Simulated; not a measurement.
# Ba$_{2}$YReO$_{6}$: settings compared

Launch command:

```bash
dft run input.yaml --threads 1 --pin off --max-ram 2560MiB --backend cpu --events-out ev --progress --plain --runs-dir out
```

input.yaml:

```yaml
crystal:
  lattice:
    - [0.0, 4.118515, 4.118515]
    - [4.118515, 0.0, 4.118515]
    - [4.118515, 4.118515, 0.0]
  atoms:
    - { symbol: Ba, position: [0.25, 0.25, 0.25] }
    - { symbol: Ba, position: [0.75, 0.75, 0.75] }
    - { symbol: "Y", position: [0.5, 0.5, 0.5] }
    - { symbol: O, position: [0.75, 0.25, 0.25] }
    - { symbol: O, position: [0.25, 0.75, 0.25] }
    - { symbol: O, position: [0.25, 0.75, 0.75] }
    - { symbol: O, position: [0.75, 0.25, 0.75] }
    - { symbol: O, position: [0.25, 0.25, 0.75] }
    - { symbol: O, position: [0.75, 0.75, 0.25] }
    - { symbol: Re, position: [0.0, 0.0, 0.0] }
  symmetry: { tolerance: 0.0003 }
kpoints:
  mp_grid: { grid: [4, 4, 4], shift: [0, 0, 0] }
magnetization:
  spin_polarized: false
scf:
  occupations: { method: fermi_dirac }
hamiltonian:
  pseudopotentials: { kind: paw }
  xc: pbe
basis:
  ecutwfc: 420
output:
  forces: true
  stress: true
  eigenvalues: true
```

Origin of the cell: a database entry, scaled a little.

The smearing width isn't typed, so it takes its default of 0.1 eV.

Output of this run (shortened):

```
Pseudopotentials: kind: paw
Pseudopotential: Ba, paw, valence charge 10, recommended cutoff 420 eV (normal), Ba.paw
Pseudopotential: Y, paw, valence charge 11, recommended cutoff 420 eV (normal), Y.paw
Pseudopotential: O, paw, valence charge 6, recommended cutoff 420 eV (normal), O.paw
Pseudopotential: Re, paw, valence charge 15, recommended cutoff 420 eV (normal), Re.paw
Functional definition: PBE
  exchange = pbe_x(kappa = kappa, mu = beta*pi^2/3)
  correlation = pbe_c(beta = beta)
Crystal: 10 atoms, lattice volume = 139.718 Å³
Basis set: ecut = 420 eV, 2733 PW (Γ), exchange–correlation on 80×80×80 points (8 copies of the dense FFT grid, shifted against one another)
Bands: 51, of which v1, the nominal top of the filled ones, is band 41 counted from 1 (40 counted from 0)
Symmetry: 48 space group operations
[… 10 lines left out …]
Initial density: superposition of atomic densities (neutral atoms: chi_scale 0, normalization atom), corrected by the library's trained network
Functional: x = pbe(κ = 0.804, μ = 0.219515), c = pbe(β = 0.066725)
SCF iter   1: F=—  HF=-30030.155280 eV  Δρ=7.95e-4  dr2=7.02e-4  defer=14
SCF iter   2: F=—  HF=-30030.156071 eV  Δρ=5.17e-4  dr2=5.72e-4  defer=19
SCF iter   3: F=—  HF=-30030.156144 eV  Δρ=2.52e-4  dr2=2.16e-4  defer=19
SCF iter   4: F=—  HF=-30030.156083 eV  Δρ=6.90e-5  dr2=1.15e-5  defer=19
SCF iter   5: F=—  HF=-30030.156193 eV  Δρ=2.00e-5  dr2=7.81e-7  defer=19
SCF iter   6: F=-30030.156193 eV  HF=-30030.156193 eV  Δρ=7.99e-6  dr2=9.77e-8
SCF 1 converged in 6 iterations: F = -30030.156193 eV  dr2 = 9.77e-8
SCF converged after 6 iterations
Free energy (F): -30030.156193 eV
Harris-Foulkes:  -30030.156193 eV  (|F-HF|=4.73e-8)
Internal energy: -30029.978287 eV  (E = F + TS)
E sigma→0 (E₀):  -30030.067240 eV
Entropy (-TS):   -0.177906 eV (-17.791 meV/atom)
Fermi energy:    12.635732 eV
--- Per-component energies (eV) ---
  E_band       = -219.247671
  E_kinetic    = 2247.883362
  E_local      = -4278.691580  (includes V_loc(G=0)·N_el)
  E_nonlocal   = 501.267057
  E_hartree    = 1570.660765
  E_xc         = -1363.969947
  E_vxc        = -1349.769352  (∫ρ·V_xc dr)
  E_paw        = -22883.730188  (= ΣΔE_a)
  E_vpaw       = -481.287901  (= ΣTr[D̂ρ^β])
  E_aug_tail   = 0.014722  (compensation charges beyond the density's cutoff)
  E_ewald      = -5823.412479
  E_smearing   = -0.177906  (= −TS)
  Σ components = -30030.156193   (vs F -30030.156193, Δ=0.00e0)
--- Forces (eV/Å), atoms counted from 1 ---
  atom   1  Ba    -0.000000     0.000000     0.000000
  atom   2  Ba    -0.000000     0.000000     0.000000
  atom   3  Y      0.000000    -0.000000    -0.000000
[… 2 lines left out …]
  atom   6  O      4.619127     0.000000     0.000000
  atom   7  O     -0.000000     4.619127     0.000000
  atom   8  O     -0.000000    -0.000000    -4.619127
  atom   9  O      0.000000    -0.000000     4.619127
  atom  10  Re    -0.000000    -0.000000     0.000000
  max |Σ_I F_I| component: 7.11e-15 eV/Å
--- Stress (GPa, compression-positive) ---
        9.894434       0.000000       0.000000
       -0.000000       9.894434      -0.000000
        0.000000      -0.000000       9.894434
  P = ⅓ Tr σ = 9.8944 GPa (98.944 kbar)
```

The same input was run again with these changes:

1. `total_charge` default → -1
2. `accuracy` default → medium; `kpoints.mp_grid.shift` [0, 0, 0] → [0.5, 0.5, 0.5]; `scf.algorithm` default → density_mixing
3. `crystal.symmetry` { tolerance: 0.0003 } → { detect: false }
4. `basis.xc_grid` default → 1

| run | end | SCF iterations | P (GPa) | max force component (eV/Å) | gap on mesh (eV) | moment (μB) | ΔE(σ→0) (meV/atom) |
| --- | --- | --- | --- | --- | --- | --- | --- |
| base | converged | 6 | 9.89 | 4.619 | none | – | 0 |
| 1 | converged | 8 | – | 3.564 | – | – | – |
| 2 | converged | 6 | 9.89 | 4.623 | none | – | 0.12 |
| 3 | converged | 7 | 9.89 | 4.619 | none | – | 0.00 |
| 4 | converged | 7 | 9.89 | 4.619 | none | – | -0.01 |

Energies are compared only where functional, datasets, charge and starting cell are the same.

Caveats of the base run: no moments, though an odd count or open d shells may carry them; no spin-orbit coupling, though heavy elements are present; the database entry stands far from equilibrium and may be faulty; the k mesh is coarse if the cell is a metal.

Run 1: charged cell with a uniform background, whose pressure depends on convention.
Run 2: the k mesh keeps only part of the crystal's symmetry.

Time of the base run: 3.8 s of wall time on 1 CPU thread(s) of a shared host, from the program's own first density.
